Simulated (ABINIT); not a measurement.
**MgS (Niningerite) in ABINIT: the effect of target pressure**

Crystal: MgS (Niningerite).

```
S Mg
1.0
     0.00000    2.60165    2.60165
     2.60165    0.00000    2.60165
     2.60165    2.60165    0.00000
S Mg
1 1
Direct
  0.50000 0.50000 0.50000
  0.00000 0.00000 0.00000
```

Alike in all runs:

| Item | Value |
| --- | --- |
| Program | ABINIT 10.8.3 (patched build) |
| Task | relaxation of cell and atoms |
| Functional | PBE |
| Potentials or basis | JTH PAW PBE v2.0 |
| Cutoff | 544 eV |
| k mesh | 9 × 9 × 9 |
| Occupations | fermi-dirac, width 0.05 eV |
| Spin | no spin polarisation |

Each run relaxes the cell or the atoms first.

| target pressure | relaxed volume (Å³/atom) | gap on the mesh (eV) |
| --- | --- | --- |
| 0 GPa | 17.89 | 2.88 |
| 5 GPa | 16.86 | 3.01 |
| 10 GPa | 16.05 | 3.11 |
| 20 GPa | 14.86 | 3.26 |
| 30 GPa | ? | ? |

What does the run with target pressure 30 GPa give?

Relaxed volume 13.99 Å³/atom; gap on the mesh 3.37 eV.

Worked out: In Murnaghan's law V^(-B') rises as a straight line in P. The other rows fit best with B' = 3.7, V0 = 17.89 Å³/atom and B0 = 75 GPa, which gives 13.99 Å³/atom at 30 GPa, against the run's 13.99. A parabola through the other rows of the gap on the mesh, of slope 0.0022 eV per GPa there, extrapolates to 3.32 eV, against the run's 3.37.

Caveats: an odd mesh through Γ misses points on the zone boundary, where band edges often lie; the volume moved by over 15 % (some runs).

Cost: 5 timed runs behind this (PBE cell relaxation; inputs of 2 atoms) took 43 to 75 s of wall time each (median 68 s), on one thread of Arm Neoverse V1. Launch command: `abinit run.abi > log 2>&1`. The hosts were shared, so the times are rough.
